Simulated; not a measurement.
# TaRu: how well frozen cores do

Does the method matter for TaRu? The same cell, functional and mesh are run with all-electron LAPW, frozen-core PAW and datasets made for this crystal.

Computed with an electronic-structure code (DFT PBE, scalar-relativistic, unless a step's input says otherwise).

### Step 1. Starting point

It takes space group P4/mmm (No. 123, tetragonal). Conventional cell: a = 3.053 Å, b = 3.053 Å, c = 3.389 Å, α = 90.00°, β = 90.00°, γ = 90.00°. Around Ta (site symmetry 4/mmm) lie 8 Ru at 2.74 Å and 4 Ta at 3.05 Å. Ru (site symmetry 4/mmm) has 8 Ta at 2.74 Å and 4 Ru at 3.05 Å as nearest neighbours.

Structure file:

```xyz
2
Lattice="3.0530 0.0000 0.0000 0.0000 3.0530 0.0000 0.0000 0.0000 3.3890" Properties=species:S:1:pos:R:3 pbc="T T T"
Ta    1.5265    1.5265    1.6945
Ru    0.0000    0.0000    0.0000
```

The cell is a deposited one (Crystallography Open Database entry 1523017); the temperature and pressure of the measurement aren't taken into account, and nothing was relaxed.

Atoms are numbered in the order of the input: Ta1, Ru2.

### Step 2. All-electron LAPW

The input, input.yaml:

```yaml
crystal:
  lattice:
    - [3.053, 0.0, 0.0]
    - [0.0, 3.053, 0.0]
    - [0.0, 0.0, 3.389]
  atoms:
    - { symbol: Ta, position: [0.5, 0.5, 0.5] }
    - { symbol: Ru, position: [0.0, 0.0, 0.0] }
kpoints:
  mp_grid: { grid: [11, 11, 10] }
  band_path:
    path:
      - [0.0, 0.0, 0.0]
      - [0.0, 0.5, 0.0]
      - [0.5, 0.5, 0.0]
      - [0.0, 0.0, 0.0]
      - [0.0, 0.0, 0.5]
      - [0.0, 0.5, 0.5]
      - [0.5, 0.5, 0.5]
      - [0.0, 0.0, 0.5]
      - [0.0, 0.5, 0.0]
    npoints: 14
scf:
  occupations: { method: fermi_dirac, width: 0.05 }
hamiltonian:
  xc: pbe
  pseudopotentials: { kind: all_electron, lapw: { basis_error: 0.0005 } }
output:
  forces: true
  stress: true
  eigenvalues: true
  populations: true
  dos: { projected: true, de: 0.2, e_range: [-14, 8] }
```

Command:

```bash
dft run input.yaml --threads 1 --pin off --max-ram 2048MiB --backend cpu --events-out ev --progress --plain --runs-dir out
```

### Step 3. Frozen-core PAW

input.yaml, as its differences from that of step 2:

```diff
@@ -26,3 +26,3 @@
   xc: pbe
-  pseudopotentials: { kind: all_electron, lapw: { basis_error: 0.0005 } }
+  pseudopotentials: { kind: paw }
 output:
@@ -31,3 +31,9 @@
   eigenvalues: true
+  efg: { contact_densities: true }
   populations: true
+  bader: true
   dos: { projected: true, de: 0.2, e_range: [-14, 8] }
+  write_density: true
+  write_potential: true
+  elf: true
+  volumetric_format: npy
```

### Step 4. Datasets made for this crystal

input.yaml, as its differences from that of step 3:

```diff
@@ -21,3 +21,3 @@
       - [0.0, 0.5, 0.0]
-    npoints: 14
+    npoints: 8
 scf:
@@ -26,3 +26,3 @@
   xc: pbe
-  pseudopotentials: { kind: paw }
+  pseudopotentials: { kind: all_electron, datasets: crystal }
 output:
@@ -32,8 +32 @@
   efg: { contact_densities: true }
-  populations: true
-  bader: true
-  dos: { projected: true, de: 0.2, e_range: [-14, 8] }
-  write_density: true
-  write_potential: true
-  elf: true
-  volumetric_format: npy
```

(Steps that only read results are left out.)

Q: Predict the outcome of this session. Wanted: pressure; gap; Bader charges; highest ELF.

**Answer**, as computed:

| quantity | value |
| --- | --- |
| pressure | LAPW 3.44, PAW 3.35, crystal datasets 3.44 GPa |
| gap (LAPW) | none |
| Bader charges (PAW) | Ta1 +1.10, Ru2 -1.10 e |
| highest ELF (PAW) | 0.48, 1.72 Å from Ru |

The pressure of 3.4 GPa pushes the cell to expand, with the atoms held in place. With 75 electrons in the bands of a cell, and no spin, a band must be partly filled: it is a metal at this level. Ta 5d carries the largest share, 52 %, of the projected states within 0.3 eV of the Fermi level. The projection holds only the free atom's occupied shells (Ta 6s, Ta 5d, Ru 5s, Ru 4d in this range). The field gradient at Ru2, the largest by crystal datasets, is 1.81 by PAW and 1.94 by crystal datasets (10²¹ V/m²); frozen cores can miss part of the core's response. No spin–orbit coupling: at heavy atoms the gradients can be off by tens of per cent for that reason. PAW lies -0.09 GPa from LAPW in pressure. The price, with the outputs that each input asks for: 1.7 min for LAPW against 27 s for PAW, about 4 to one. Spin-orbit coupling is left out, though the cell holds Ta; in elements this heavy it can shift bands and gaps by tenths of an eV.

Cost: 3 timed runs behind this (inputs of 2 atoms) needed 27 s to 1.7 min of wall time each, on one thread of Arm Neoverse V1. The hosts were shared, and the program was a development build.
